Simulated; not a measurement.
A 6-atom cell of Au2S started from a crystallographic database, relaxed with r2SCAN. It is cubic, Pn-3m (No. 224); conventional cell a = 5.280 Å, 24.53 Å³ an atom. Around S lie 4 Au at 2.29 Å; around Au lie 2 S at 2.29 Å.

```
CELL_PARAMETERS angstrom
5.27983 0.00000 0.00000
0.00000 5.27983 0.00000
0.00000 0.00000 5.27983
ATOMIC_POSITIONS crystal
S 0.00000 0.00000 0.00000
S 0.50000 0.50000 0.50000
Au 0.25000 0.25000 0.25000
Au 0.25000 0.75000 0.75000
Au 0.75000 0.75000 0.25000
Au 0.75000 0.25000 0.75000
```

3 runs of the program on this cell differ in the functional (and in the settings that go with it). Levels are in eV from each run's valence top; v1 is the last filled band, c1 the first empty one.

Run A, mean stress -0.1 GPa (compression positive):
```
point     v5     v3     v1    c1    c2    c3
    Γ  -1.74   0.00   0.00  2.44  2.44  2.51
    X  -1.90  -0.67  -0.40  4.58  4.58  4.76
    M  -1.64  -0.67  -0.58  2.86  2.86  4.38
```

Run B, mean stress -4.3 GPa (compression positive):
```
point     v5     v3     v1    c1    c2    c3
    Γ  -1.58   0.00   0.00  2.01  2.01  2.04
    X  -1.75  -0.65  -0.39  4.11  4.11  4.30
    M  -1.60  -0.65  -0.57  2.46  2.46  3.99
```

Run C, mean stress -0.1 GPa (compression positive):
```
point     v5     v3     v1    c1    c2    c3
    Γ  -1.98   0.00   0.00  2.96  2.96  3.17
    X  -2.14  -0.72  -0.42  5.30  5.30  5.35
    M  -1.78  -0.72  -0.61  3.46  3.46  5.06
```

**Question.** Match the runs to LDA, r2SCAN, r2SCANh.

**Answer.** A is r2SCAN, B is LDA, C is r2SCANh. In order of the gap: LDA 2.01, r2SCAN 2.44, r2SCANh 2.96 eV.

Calculated for a static, non-magnetic cell.

No spin-orbit coupling is included; it can move band edges with weight on the heavy atoms by tenths of an eV.

The stress of a hybrid is loosely converged in these runs.

The meshes of the hybrids are coarse, so their gaps aren't converged to the digits shown.

Time and hardware: 6 timed runs behind this (inputs of 6 atoms) needed 4.6 to 50 s of wall time each (median 10 s), on 2 threads of AMD EPYC 7R13 (Zen 3), plus one NVIDIA H100 GPU for one of the runs. For example: LDA single point, 4.6 s on 2 threads; r2SCAN single point, 9.6 s on 2 threads; r2SCAN relaxation, 10 s on 2 threads; r2SCANh single point, 50 s on one NVIDIA H100 GPU, with 2 threads. The times give a sense of scale, and aren't a controlled comparison. The hosts were shared with other jobs. The program was a development build.
